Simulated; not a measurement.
Step by step: GdGa₂, relaxation of cell and atoms

Level of theory: DFT, PBE, all-electron LAPW, scalar-relativistic.

Command: `dft run input.yaml --threads 1 --pin off --max-ram 6144MiB --backend cpu --events-out ev --progress --plain --runs-dir out` The run took 4.3 min on 1 thread of AMD EPYC 9R14 (Zen 4), on a shared host.

```yaml
crystal:
  lattice:
    - [4.3327370537, 0.0, 0.0]
    - [-2.1663685268, 3.7522603564, 0.0]
    - [0.0, 0.0, 4.2445022948]
  atoms:
    - { symbol: Gd, position: [0.0, 0.0, 0.0], spin: 7.0 }
    - { symbol: Ga, position: [0.3333333333, 0.6666666667, 0.5] }
    - { symbol: Ga, position: [0.6666666667, 0.3333333333, 0.5] }
magnetization:
  spin_polarized: true
kpoints:
  mp_grid: { grid: [9, 9, 8] }
scf:
  occupations: { method: fermi_dirac, width: 0.05 }
hamiltonian:
  xc: pbe
  pseudopotentials: { kind: all_electron, lapw: { basis_error: 0.001 } }
output:
  forces: true
  stress: true
relax:
  f_tol: 0.005
  max_steps: 80
  cell: {}
```

Where the f shell is localised, expect the real compound to differ from this run without U.

No spin–orbit coupling, which matters for the heavy atoms here.

The run is spin-polarised from parallel moments and ends with 7.13 μB in the cell; other orders may lie lower.

The cell comes from COD entry 1522685, which wasn't checked; take it as a given geometry. The listed cell was then made from it by scaling, straining or moving an atom.

Each frame lists the cell vectors (Å), then Cartesian positions (Å); symmetry keeps all forces zero. Free energies count from the first step, -412494.8957 eV.

The walk took 4 evaluations in all; steps that aren't listed are left out.

Step 1: E = 0.0 meV, P = -3.77 GPa

```
cell 4.3327 0.0000 0.0000 -2.1664 3.7523 0.0000 0.0000 0.0000 4.2445
Gd    0.0000    0.0000    0.0000
Ga    0.0000    2.5015    2.1223
Ga    2.1664    1.2508    2.1223
```

Step 2: E = -49.5 meV, P = 0.12 GPa

```
cell 4.2496 0.0000 0.0000 -2.1248 3.6803 0.0000 0.0000 0.0000 4.1420
Gd    0.0000    0.0000    0.0000
Ga    0.0000    2.4535    2.0710
Ga    2.1248    1.2268    2.0710
```

Question: How does the relaxation end?

Answer: It converges, with a = 4.243 Å, b = 4.243 Å, c = 4.172 Å, α = 90.00°, β = 90.00°, γ = 120.00° (conventional cell, space group P6/mmm). The last solve (on a basis chosen afresh for the final cell, so its energy is not quite comparable) gives E = -50.4 meV, P = -0.01 GPa:
```
cell 4.2431 0.0000 0.0000 -2.1215 3.6746 0.0000 0.0000 0.0000 4.1719
Gd    0.0000    0.0000    0.0000
Ga    0.0000    2.4497    2.0859
Ga    2.1215    1.2249    2.0859
```
